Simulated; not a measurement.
Cell and atoms are relaxed with the symmetry kept. Start:

```cif
data_structure
_symmetry_space_group_name_H-M 'P 1'
_symmetry_Int_Tables_number 1
_cell_length_a 3.9900
_cell_length_b 3.9900
_cell_length_c 5.6600
_cell_angle_alpha 90.000
_cell_angle_beta 90.000
_cell_angle_gamma 120.000
_cell_volume 78.04
loop_
_atom_site_label
_atom_site_type_symbol
_atom_site_fract_x
_atom_site_fract_y
_atom_site_fract_z
_atom_site_occupancy
Te1 Te 0.33333 0.66667 0.25000 1
Te2 Te 0.66667 0.33333 0.75000 1
Rh1 Rh 0.00000 0.00000 0.00000 1
Rh2 Rh 0.00000 0.00000 0.50000 1
```

Method: DFT PBE, scalar-relativistic, plane waves, PAW.

Cutoff 420 eV; k points 12×12×8 on the computed 4-atom cell (Γ-centred); Gaussian smearing, width 0.10 eV; no spin polarisation.

What does it relax to?

The volume increases by 0.84 Å³/atom to 20.35 Å³/atom, and the energy falls by 15.1 meV/atom. Final structure:
```yaml
crystal:
  lattice:
    - [4.06210, 0.00000, 0.00000]
    - [-2.03105, 3.51788, 0.00000]
    - [0.00000, 0.00000, 5.69614]
  atoms:
    - { symbol: Te, position: [0.33333, 0.66667, 0.25000] }
    - { symbol: Te, position: [0.66667, 0.33333, 0.75000] }
    - { symbol: Rh, position: [0.00000, 0.00000, 0.00000] }
    - { symbol: Rh, position: [0.00000, 0.00000, 0.50000] }
```

Course of the relaxation (steps run on the plane waves of an earlier cell, and the basis is chosen afresh near the end, so energy and pressure can step there; trial steps that raised the energy were taken back; energies are free energies):

```
step E − E_final (meV/atom) P (GPa) V (Å³/atom)
   1                    15.1     5.80        19.51
   2                    22.5    -5.84        21.48
   3                     0.4    -0.30        20.40
   4                     0.3     0.00        20.35
   5                     0.0    -0.01        20.35
```

Cost: 1 run of about 1.3 core-minutes, on Arm Neoverse V2 (shared hosts).